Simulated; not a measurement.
This script for a frozen displacement of one atom of N, space group P2_13 with the program through its Python package holds a mistake.

The script reads `n.extxyz`:
```text
4
Lattice="5.60540879 0.0 0.0 0.0 5.60540879 0.0 0.0 0.0 5.60540879" Properties=species:S:1:pos:R:3 pbc="T T T"
N     2.67260487    5.47530927    2.93280392
N     5.47530927    2.93280392    2.67260487
N     0.13009952    0.13009952    0.13009952
N     2.93280392    2.67260487    5.47530927
```

Script `run_push.py`:
```python
"""Frozen displacement of one atom in N."""

import logging
import sys
import warnings

import dft as az
import numpy as np

logging.basicConfig(stream=sys.stdout, format="%(levelname)s %(message)s")
log = logging.getLogger("calc")
log.setLevel(logging.INFO)

warnings.simplefilter("ignore", az.DeckWarning)

material = az.Crystal.from_extxyz("n.extxyz")

inverse = np.linalg.inv(np.array(material.lattice.vectors))
home = np.array(material.sites[0].position)
values = np.linspace(-0.2, 0.2, 5)
energies, pulls = [], []
for shift in values:
    moved = material.move(0, to=home + shift * inverse[1])
    base = (
        moved.calculation()
        .occupations("fixed")
        .kpoints(3)
        .functional("lda")
        .basis(550)
        .forces()
    )
    rep = base.run().report
    energies.append(rep["free_energy_ev"])
    pulls.append(rep["forces_ev_ang"][0][1])

# the force is minus the slope of the free energy
log.info("shift (A)   dE (eV)   force along y (eV/A)")
for shift, e, f in zip(values, energies, pulls):
    log.info(f"{shift:8.3f} {e - energies[2]:10.5f} {f:12.4f}")
log.info(f"stiffness from energies {2 * np.polyfit(values, energies, 2)[0]:.3f}, from forces {-np.polyfit(values, pulls, 1)[0]:.3f} eV/A^2")
```

```console
$ python run_push.py
RunWarning: iter 1: σ=0 fill of 10 bands saw a band overlap (occupied -4.9149 eV > unoccupied -4.9747 eV) — on an unconverged iterate often a transient of an unconverged empty band; one that stands at the close is told there (band_overlap_at_count); if the run fails to converge, the spectrum is likely genuinely metallic at σ=0 — use a smearing of finite width or the tetrahedron method (which not every kind of run takes: see the entry of scf.occupations.method in the input reference), with at [...]
RunWarning: the bands overlap at the fill by count (10 filled at each k-point of a channel): the highest filled level, -5.135652 eV at k-index 9, stands 0.0746 eV over the lowest empty one, -5.210240 eV at k-index 8, so that a fill of the lowest levels lies lower and no gap is reported. A metal, or a carrier in a host's bands, wants a smearing of finite width or the tetrahedron method (`scf.occupations.method`). A defect's level that its images broaden is meant whole, and this fill is then the [...]
RunWarning: a fill by count may have filled part of one level: at k-index 2 the highest filled band, -5.178016 eV, and the lowest empty band, -5.177809 eV, stand 2.069e-4 eV apart, within the solve's uncertainty, 3.162e-4 eV. If they are one level, whatever splits it, however little, can move the result. A smearing (`scf.occupations.method` with a `width`) well over the split that the run's distortions make, where the deck can take one, can fill the level evenly. On an open shell (a free atom, [...]
INFO shift (A)   dE (eV)   force along y (eV/A)
INFO   -0.200   -0.08239      -0.5881
INFO   -0.100   -0.03242      -0.4111
INFO    0.000    0.00000      -0.2317
INFO    0.100    0.01477      -0.0682
INFO    0.200    0.01414       0.0798
INFO stiffness from energies -1.698, from forces -1.679 eV/A^2
```
(Warnings from the package without file and line, shortened, repeats left out.)

The script ran to its end, but the result can't be trusted. Why?

The fault: fixed occupations, though the bands overlap at this level of theory. Mended:

```diff
--- before
+++ after
@@ -25,3 +25,3 @@
         moved.calculation()
-        .occupations("fixed")
+        .occupations("fermi_dirac", width=0.05)
         .kpoints(3)
```

After the fix:

Running `python run_push.py` prints:
```text
INFO shift (A)   dE (eV)   force along y (eV/A)
INFO   -0.200   -0.06892      -0.4987
INFO   -0.100   -0.02675      -0.3445
INFO    0.000    0.00000      -0.1905
INFO    0.100    0.01138      -0.0373
INFO    0.200    0.00747       0.1153
INFO stiffness from energies -1.536, from forces -1.535 eV/A^2
```

For a metal this k-point mesh is coarse: on a finer one energies can move by several to tens of meV an atom and pressures by half a GPa or more, differences at one mesh by less. No spin polarisation was allowed. In a metal a curvature from energy changes of a few meV or less hangs on mesh and smearing, in size and even in sign. This isn't the structure that N takes at ambient conditions. All periodic images of the atom move with it, so the curvature is one diagonal element of the zone-centre force constants and no normal mode; a positive value doesn't exclude soft modes in which several atoms move. Finished in 14 s on 1 thread of Intel(R) Xeon(R) 6975P-C (Granite Rapids) (shared host), peak memory 0.45 GiB.

(Lines on the test bed's own set-up are left out of the output.)
